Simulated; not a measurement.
**TiO at a changed volume — electric field gradients**

The cell is an entry of the Crystallography Open Database (COD), relaxed with PBE at fixed cell and then changed (volume scaled by 1.06, ions relaxed).

Space group C2/m (No. 12); a = 9.5232, b = 4.2232, c = 5.9698 Å, β = 107.53°.

| site | Wyckoff | site symmetry | x | y | z |
| --- | --- | --- | --- | --- | --- |
| Ti1 | 2c | 2/m | 0.0000 | 0.0000 | 0.5000 |
| Ti2 | 4i | m | 0.3383 | 0.0000 | 0.1738 |
| Ti4 | 4i | m | 0.3529 | 0.0000 | 0.6767 |
| O6 | 4i | m | 0.1741 | 0.0000 | 0.3495 |
| O8 | 4i | m | 0.1754 | 0.0000 | 0.8289 |
| O10 | 2b | 2/m | 0.5000 | 0.0000 | 0.0000 |

One atom of each set is listed; the run and its k-mesh use a cell of 10 atoms with edges of 5.21, 5.21, 5.97 Å.

Method: Kohn–Sham DFT, PBE, plane waves and PAW, scalar-relativistic, collinear spin, 420 eV cutoff, Γ-centred 10×10×7 k-points, Fermi–Dirac smearing 0.05 eV. Start moments as typed (μB): 2 on each Ti, none on the rest.

C_Q = eQV_zz/h, which is 24.18 MHz for Q = 1 b and V_zz = 10²¹ V/m²; η = (V_xx − V_yy)/V_zz. ν_Q = 3|C_Q|/[2I(2I − 1)].

49Ti: I = 7/2, Q = 247.0 mb; ¹⁷O: I = 5/2, Q = -25.58 mb. Q values from Pyykkö, Mol. Phys. 116, 1328 (2018).

**Question.** Which values are expected at the nuclei?

**Answer.** 

| site | atoms | first shell | C_Q (MHz) | η | ν_Q (MHz) |
| --- | --- | --- | --- | --- | --- |
| Ti1 | 1 | 4 O at 2.11–2.16 Å | -44.4 | 0.46 | 3.17 |
| Ti2 | 2 | 5 O at 2.10–2.17 Å | -16.8 | 0.11 | 1.20 |
| Ti4 | 2 | 5 O at 2.01–2.17 Å | -24.6 | 0.49 | 1.76 |
| O6 | 2 | 5 Ti at 2.11–2.17 Å | -0.929 | 0.85 | 0.139 |
| O8 | 2 | 5 Ti at 2.12–2.17 Å | -0.592 | 0.67 | 0.089 |
| O10 | 1 | 4 Ti at 2.01–2.10 Å | 1.84 | 0.52 | 0.276 |

The run finds no gap above 0.1 eV (a metal, or nearly one), so the gradients can move by 10 % or more with the k-mesh. Semilocal functionals can leave a metal where correlation in the d or f shell opens a gap in the real compound, and that would change the values at and beside Ti. At this changed cell the PBE pressure is -9 GPa. The start moments die out, and the run ends without spin.

The run behind this (10 atoms in its input) needed 1.9 min of wall time on 4 threads of Intel Xeon 6975P-C (Granite Rapids), with a peak memory of 2.3 GiB. Launch command: `dft run input.yaml --threads 4 --pin off --max-ram 8192MiB --backend cpu --events-out ev --progress --plain --runs-dir out`. The host was shared, so the time is rough. The program was a development build.
